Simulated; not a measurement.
## Cu3Pt under changes of volume

One of the cells (12.766 Å³/atom); the others are scaled copies at fixed shape and fractional positions:

```
Pt Cu
1.0
     3.71000    0.00000    0.00000
     0.00000    3.71000    0.00000
     0.00000    0.00000    3.71000
Pt Cu
1 3
Direct
  0.00000 0.00000 0.00000
  0.50000 0.50000 0.00000
  0.50000 0.00000 0.50000
  0.00000 0.50000 0.50000
```

```yaml
Program: an electronic-structure code
Functional: PBEsol
Potentials_or_basis: all-electron LAPW, scalar-relativistic
Cutoff: 271 eV (chosen from the basis error)
Basis_error_allowed: 0.002 eV/atom
k_mesh: 7 × 7 × 7
Occupations: fermi-dirac, width 0.05 eV
Spin: no spin polarisation
```

```tsv
volume (Å³/atom)	energy over the lowest point (meV/atom)	pressure (GPa)
12.000	5.85	6.0
12.256	0.00	1.4
12.511	0.96	-2.6
12.766	?	?
13.022	20.19	-9.2
13.277	37.12	-12.0
13.532	58.12	-14.4
```

Question: What does the run at 12.766 Å³/atom give?

Answer: Energy over the lowest point 7.93 meV/atom; pressure -6.1 GPa.

Worked out: A Birch-Murnaghan fit of order 3 (a polynomial in V^(-2/3)) to the other rows has its minimum at 12.34 Å³/atom with B0 = V·E''(V) = 197 GPa and B' = 5.0. It gives 7.91 meV/atom at 12.766 Å³/atom, against the run's 7.93, and -dE/dV = -6.1 GPa, against -6.1.

Energies are extrapolated to zero smearing.

Run times: 7 timed runs behind this (PBEsol single point; inputs of 4 atoms) took 16 to 20 s of wall time each (median 17 s), on 2 threads of Intel Xeon Platinum 8375C (Ice Lake). Launch command: `dft run input.yaml --threads 2 --pin off --max-ram 6144MiB --backend cpu --events-out ev --progress --plain --runs-dir out`. The hosts were shared, so the times are rough. The program was a development build.
